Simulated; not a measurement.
A plane-wave DFT run (scalar-relativistic PAW potentials unless the input names others): input and command.

```yaml
crystal:
  lattice:
    - [4.5401983572, 0.0, 0.0]
    - [-2.2700991786, 3.9319271156, 0.0]
    - [0.0, 0.0, 5.1963326962]
  atoms:
    - { symbol: Ba, position: [0.3333333333, 0.6666666667, 0.000322981] }
    - { symbol: Ga, position: [0.0, 0.0, 0.5837275917] }
    - { symbol: Sn, position: [0.6666666667, 0.3333333333, 0.454774733] }
    - { symbol: H, position: [0.0, 0.0, 0.9174746944] }
basis:
  ecutwfc: 420
kpoints:
  mp_grid: { grid: [12, 12, 8] }
hamiltonian:
  xc: pbe
scf:
  occupations: { method: gaussian, width: 0.01 }
  eigensolver: { kind: davidson }
output:
  forces: true
  eigenvalues: true
  stress: true
```

```bash
dft run input.yaml --threads 1 --pin off --max-ram 2560MiB --backend cpu --events-out ev --progress --plain --runs-dir out
```

Abridged log:
```
Basis set: ecut = 420 eV, 1823 PW (Γ), exchange–correlation on 64×64×72 points (8 copies of the dense FFT grid, shifted against one another)
Bands: 23, of which v1, the nominal top of the filled ones, is band 19 counted from 1 (18 counted from 0)
Symmetry: 6 space group operations
k-points: 131 of 1152 (time reversal used)
SCF iter   1: F=—  HF=-15774.668086 eV  |F-HF|=—  |Δ(HF+E_count)|=         —  Δρ=1.68e-3  dr2=3.58e-3  ethr=1.77e-3  ⟨swp⟩=15.6  Hψ=16565  notcnv=6
SCF iter   2: F=—  HF=-15774.669502 eV  |F-HF|=—  |Δ(HF+E_count)|=   1.42e-3  Δρ=9.88e-4  dr2=1.14e-3  ethr=9.43e-6  ⟨swp⟩=7.5  Hψ=10923  notcnv=0  defer=195
SCF iter   3: F=—  HF=-15774.669591 eV  |F-HF|=—  |Δ(HF+E_count)|=   8.83e-5  Δρ=2.31e-4  dr2=6.48e-5  ethr=1.76e-7  ⟨swp⟩=4.4  Hψ=16568  notcnv=0  defer=10
automatic band count: iteration 3 solves 22 bands in place of 23: the levels show a gap, and the empty bands left out lie too high to hold charge; the band table lists the bands solved (type scf.n_extra_bands for more)
SCF iter   4: F=—  HF=-15774.669577 eV  |F-HF|=—  |Δ(HF+E_count)|=   1.33e-5  Δρ=8.16e-5  dr2=7.82e-6  ethr=1.70e-7  ⟨swp⟩=3.8  Hψ=7162  notcnv=0  defer=25
SCF iter   5: F=—  HF=-15774.669579 eV  |F-HF|=—  |Δ(HF+E_count)|=   2.07e-6  Δρ=5.26e-5  dr2=1.75e-6  ethr=2.06e-8  ⟨swp⟩=4.7  Hψ=8228  notcnv=0  defer=2
SCF iter   6: F=—  HF=-15774.669579 eV  |F-HF|=—  |Δ(HF+E_count)|=   4.09e-7  Δρ=1.47e-5  dr2=1.91e-7  ethr=4.62e-9  ⟨swp⟩=4.1  Hψ=8021  notcnv=0  defer=2
SCF iter   7: F=-15774.669579 eV  HF=-15774.669579 eV  |F-HF|=7.77e-9  |Δ(HF+E_count)|=   6.89e-8  Δρ=4.63e-6  dr2=2.18e-8  ethr=5.02e-10  ⟨swp⟩=3.9  Hψ=7688  notcnv=0
SCF 1 converged in 7 iterations: F = -15774.669579 eV  dr2 = 2.18e-8
  Residual-converged pass: ⟨swp⟩=4.0  Hψ=8471  notcnv=0  max |occ|·‖R‖ = 6.6e-6 eV (tolerance 6.7e-6 eV) dr2=2.26e-8  dr2_onsite=3.19e-9  max |Δocc| = 7.9e-117
SCF converged after 7 iterations
Free energy (F): -15774.669579 eV
Harris-Foulkes:  -15774.669579 eV  (|F-HF|=7.77e-9)
Internal energy: -15774.669579 eV  (E = F + TS)
E sigma→0 (E₀):  -15774.669579 eV
Fermi energy:    9.125569 eV
--- Forces (eV/Å), atoms counted from 1 ---
  atom   1  Ba     0.00000000     0.00000000    -0.00018213
  atom   2  Ga     0.00000000     0.00000000     0.00064335
  atom   3  Sn     0.00000000     0.00000000    -0.00008986
  atom   4  H      0.00000000     0.00000000    -0.00032398
--- Stress (GPa, compression-positive) ---
        2.421650       0.000000       0.000000
        0.000000       2.421650       0.000000
        0.000000       0.000000       2.414096
  P = ⅓ Tr σ = 2.4191 GPa (24.191 kbar)
```

Apart from outputs, empty bands and the relaxation, which only the reference makes, the input differs from a reference run on usual settings in scf.eigensolver.kind: not typed → "davidson". The reference, at the same geometry, ended its own course with pressure 2.42 GPa, largest force 0.001 eV/Å, gap on the mesh 0.32 eV. This run converged in 7 SCF iterations with an energy at zero smearing within 0.01 meV/atom of the reference's, pressure 2.42 GPa, largest force 0.001 eV/Å, gap on the mesh 0.32 eV.

The run took 55 s on 1 thread of Arm Neoverse V1, on a shared host, peak memory 0.43 GiB.